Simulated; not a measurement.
NbAs2:

```xyz
6
Lattice="4.6840 -1.6980 0.0000 4.6840 1.6980 0.0000 -3.8309 0.0000 6.7933" Properties=species:S:1:pos:R:3 pbc="T T T"
Nb    4.8153    0.0000    5.4584
Nb    0.7217    0.0000    1.3349
As   -0.7112    0.0000    3.5868
As    6.2483    0.0000    3.2064
As    2.1499    0.0000    6.0569
As    3.3872    0.0000    0.7364
```

| Quantity | Value |
| --- | --- |
| Program | unnamed code |
| Task | relaxation of cell and atoms |
| Functional | LDA |
| Potentials or basis | built-in PAW |
| Cutoff | 420 eV (not typed: the program's choice for these potentials) |
| k mesh | 9 × 9 × 4 |
| Occupations | fermi-dirac, width 0.05 eV |
| Spin | no spin polarisation |

At the start: volume 18.01 Å³/atom.

Problem. Where does the relaxation end?

Solution. It ends after 5 steps and the volume is 17.39 Å³/atom (-3.4 %); space group C2/m (No. 12, to 0.05 Å).

Step by step:
| step | energy change (eV) | largest force (eV/Å) | volume (Å³) |
| --- | --- | --- | --- |
| 1 | 0.0000 | 0.2272 | 108.06 |
| 2 | -0.0625 | 0.0467 | 104.68 |
| 3 | -0.0633 | 0.0305 | 104.29 |
| 4 | -0.0635 | 0.0034 | 104.34 |
| 5 | -0.0628 | 0.0034 | 104.34 |

Final structure:
```cif
data_structure
_symmetry_space_group_name_H-M 'P 1'
_symmetry_Int_Tables_number 1
_cell_length_a 4.9282
_cell_length_b 4.9282
_cell_length_c 7.7222
_cell_angle_alpha 117.492
_cell_angle_beta 117.492
_cell_angle_gamma 39.682
_cell_volume 104.34
loop_
_atom_site_label
_atom_site_type_symbol
_atom_site_fract_x
_atom_site_fract_y
_atom_site_fract_z
_atom_site_occupancy
Nb1 Nb 0.84315 0.84315 0.80446 1
Nb2 Nb 0.15685 0.15685 0.19554 1
As1 As 0.14109 0.14109 0.52844 1
As2 As 0.85891 0.85891 0.47156 1
As3 As 0.59462 0.59462 0.89168 1
As4 As 0.40538 0.40538 0.10832 1
```

Caveat: the plane-wave basis is chosen anew once the cell has moved, so the energies of steps on either side of that aren't comparable; the PAW data sets come from PBE, with cores solved anew for the run's functional, which leaves a small shift of forces and pressure.

Timing: a run of the LDA cell relaxation behind this (6 atoms in its input) needed 85 s on 2 threads of Arm Neoverse V2, with a peak memory of 0.67 GiB. Launch command: `dft run input.yaml --threads 2 --pin off --max-ram 5632MiB --backend cpu --events-out ev --progress --plain --runs-dir out`. The host was shared, so the time is rough. The program was a development build.
